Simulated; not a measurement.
## GdCu5

```xyz
6
Lattice="5.0180 0.0000 0.0000 -2.5090 4.3457 0.0000 0.0000 0.0000 4.1170" Properties=species:S:1:pos:R:3 pbc="T T T"
Gd    0.0000    0.0000    0.0000
Cu    0.0000    2.8971    0.0000
Cu    2.5090    1.4486    0.0000
Cu    2.5090    0.0000    2.0585
Cu    1.2545    2.1729    2.0585
Cu   -1.2545    2.1729    2.0585
```

Atoms are numbered in the order listed.

The cell is COD entry 2311047, as deposited and not checked against the literature; nothing was relaxed.

Where the f shell is localised, expect the real compound to differ from this run without U.

The magnetic state is the one reached from the start moments; no search over orders was made, so it needn't be the ground state.

No spin–orbit coupling, which matters for the heavy atoms here.

Levels of theory: DFT, PBE, all-electron LAPW, scalar-relativistic; DFT, PBE, PAW with the program's default frozen-core files, scalar-relativistic.

For LAPW: a Γ-centred 8×8×8 k mesh, Fermi–Dirac smearing of 0.03 eV, basis error target 1 meV/atom, spin-polarised from start moments Gd1 7 μB. PAW takes a cutoff of 420 eV at this cell. The runs share mesh, smearing and spin set-up. Values come from LAPW unless marked.

- Löwdin charges (with 0.77 e of the cell spilling out of the atomic basis, so their sizes and signs hang on that basis): Gd1 -0.37, Cu2 0.24, Cu4 0.22 e
- Volume per atom: 14.96 Å³

(1) Predict this quantity. Moments in the spheres.

(2) Density of states at the Fermi level (0.2 eV bin): what does the calculation give?

(3) Predict this quantity. Moment of the cell.

(4) Give the computed value. Stress xx, yy, zz (compression positive).

(5) Give the computed value. Bader charges (from the PAW run).

(6) Give the computed value. Pressure at this cell.

(7) Give the computed value. Band gap.

Results:

(1) Gd1 6.98, Cu2 0.01, Cu4 0.02 μB.

(2) 3.93 states/eV per cell.

(3) 7.26 μB.

(4) 2.38, 2.38, 0.74 GPa.

(5) Gd1 +1.48, Cu2 -0.33, Cu4 -0.27 e.

(6) 1.83 GPa.

(7) none: bands cross the Fermi level, a metal.

Of two timed runs behind this (inputs of 6 atoms), the shorter took 36 s of wall time and the longer 4.1 min, on 2 threads (processor not recorded). The program was a development build.
